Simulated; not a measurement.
Here is a calculation.

Contents of input.yaml:

```yaml
crystal:
  lattice:
    - [0.0, 2.849, 2.849]
    - [2.849, 0.0, 2.849]
    - [2.849, 2.849, 0.0]
  atoms:
    - { symbol: Yb, position: [0.0, 0.0, 0.0], spin: 1.0 }
    - { symbol: As, position: [0.5, 0.5, 0.5] }
hamiltonian:
  xc: pbe
  pseudopotentials: { kind: paw }
magnetization:
  spin_polarized: true
kpoints:
  mp_grid: { grid: [8, 8, 8] }
scf:
  occupations: { method: gaussian, width: 0.016 }
output:
  forces: true
  stress: true
  eigenvalues: true
  write_density: true
  write_potential: true
  elf: true
  volumetric_format: npy
```

Potentials or basis: built-in PAW.

Command:

```sh
$ dft run input.yaml --threads 2 --pin off --max-ram 5632MiB --backend cpu --events-out ev --progress --plain --runs-dir out
```

Problem. What does it give for the band gap on the k mesh?

Solution. None (metal or under the smearing width).

Problem. What does it give for the site moments?

Solution. Yb +0.15; As +0.01 μB.

Problem. What does it give for the pressure?

Solution. 3.6 GPa.

Problem. Estimate the net moment.

Solution. 0.18 μB per cell.

Caveat: spin-orbit coupling is left out, which moves the levels of the heavy elements; without U or exact exchange the f levels are misplaced, which can close gaps and shift moments and volumes. The state reached can hang on the start; a lower one may exist.

The PBE single point behind this (2 atoms in its input) needed 3.9 s of wall time on 2 threads of Arm Neoverse V1, with a peak memory of 0.4 GiB. The host was shared, so the time is rough. The program was a development build.
